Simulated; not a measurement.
O-17 NMR of the central transition in TeH6O6

Cell: a computed structure from the Materials Project (it need not be an observed phase), atoms as given.

```cif
data_structure
_symmetry_space_group_name_H-M 'P 1'
_symmetry_Int_Tables_number 1
_cell_length_a 5.7908
_cell_length_b 5.3721
_cell_length_c 5.9153
_cell_angle_alpha 61.509
_cell_angle_beta 54.622
_cell_angle_gamma 63.869
_cell_volume 128.36
loop_
_atom_site_label
_atom_site_type_symbol
_atom_site_fract_x
_atom_site_fract_y
_atom_site_fract_z
_atom_site_occupancy
Te1 Te 0.02411 0.02411 0.97589 1
H2 H 0.62777 0.14134 0.85866 1
H3 H 0.57981 0.21279 0.42019 1
H4 H 0.76702 0.54851 0.23298 1
H5 H 0.54851 0.76702 0.45149 1
H6 H 0.14134 0.62777 0.37223 1
H7 H 0.21279 0.57981 0.78721 1
O8 O 0.27310 0.27310 0.72690 1
O9 O 0.79156 0.22626 0.77373 1
O10 O 0.76175 0.26598 0.23825 1
O11 O 0.73817 0.73817 0.26183 1
O12 O 0.22626 0.79156 0.20844 1
O13 O 0.26598 0.76175 0.73402 1
```

Atoms are numbered from 1 in the order listed; like atoms form one site, named after its first atom.

The numbers come from a DFT calculation (r2SCAN, plane waves and PAW, scalar-relativistic, 500 eV cutoff, Γ-centred 5×5×5 k-points, Fermi–Dirac smearing 0.02 eV).

O-17 has I = 5/2 and Q = -25.58 mb (Pyykkö 2018); at 28.2 T its Larmor frequency is ν₀ = 162.8 MHz. Only the quadrupole interaction is simulated: positions count from each site's isotropic chemical shift, and J coupling is left out, as are shift anisotropy and dipolar coupling, which fast spinning averages.

Question: Simulate the second-order pattern (fast magic-angle spinning, Gaussian broadening 0.3 kHz) of site O11 (2 H at 1.04 Å, 1 Te at 2.12 Å).

Answer: The calculation gives C_Q = 10.1 MHz and η = 0.03, so ν_Q = 1.51 MHz and the centre of gravity lies at -22.9 ppm (-3.74 kHz).

```json
{"offset (kHz)": "-9.719", "height": "0"}
{"offset (kHz)": "-9.430", "height": "1"}
{"offset (kHz)": "-9.142", "height": "5"}
{"offset (kHz)": "-8.853", "height": "5"}
{"offset (kHz)": "-8.565", "height": "6"}
{"offset (kHz)": "-8.276", "height": "6"}
{"offset (kHz)": "-7.988", "height": "6"}
{"offset (kHz)": "-7.699", "height": "6"}
{"offset (kHz)": "-7.410", "height": "6"}
{"offset (kHz)": "-7.122", "height": "6"}
{"offset (kHz)": "-6.833", "height": "7"}
{"offset (kHz)": "-6.545", "height": "7"}
{"offset (kHz)": "-6.256", "height": "8"}
{"offset (kHz)": "-5.968", "height": "43"}
{"offset (kHz)": "-5.679", "height": "88"}
{"offset (kHz)": "-5.390", "height": "60"}
{"offset (kHz)": "-5.102", "height": "48"}
{"offset (kHz)": "-4.813", "height": "43"}
{"offset (kHz)": "-4.525", "height": "41"}
{"offset (kHz)": "-4.236", "height": "39"}
{"offset (kHz)": "-3.948", "height": "39"}
{"offset (kHz)": "-3.659", "height": "39"}
{"offset (kHz)": "-3.370", "height": "39"}
{"offset (kHz)": "-3.082", "height": "41"}
{"offset (kHz)": "-2.793", "height": "43"}
{"offset (kHz)": "-2.505", "height": "47"}
{"offset (kHz)": "-2.216", "height": "52"}
{"offset (kHz)": "-1.928", "height": "63"}
{"offset (kHz)": "-1.639", "height": "94"}
{"offset (kHz)": "-1.350", "height": "100"}
{"offset (kHz)": "-1.062", "height": "13"}
{"offset (kHz)": "-0.773", "height": "0"}
```

At O11 V_zz stands upright on the plane through its three neighbours (within 1°).

At this cell the principal stresses reach 6 GPa in size with r2SCAN, which can matter for small gradients. The largest force is 0.6 eV/Å, so the atoms aren't at the calculated equilibrium and relaxing them would move these values. Without spin–orbit coupling the gradients at and beside Te can be off by some per cent, at some sites by more.

Cost: the run behind this (13 atoms in its input) took 51 s on one thread of Arm Neoverse V1. Command: `dft run input.yaml --threads 1 --pin off --max-ram 2560MiB --backend cpu --events-out ev --progress --plain --runs-dir out`. The host was shared with other jobs. The program was a development build.
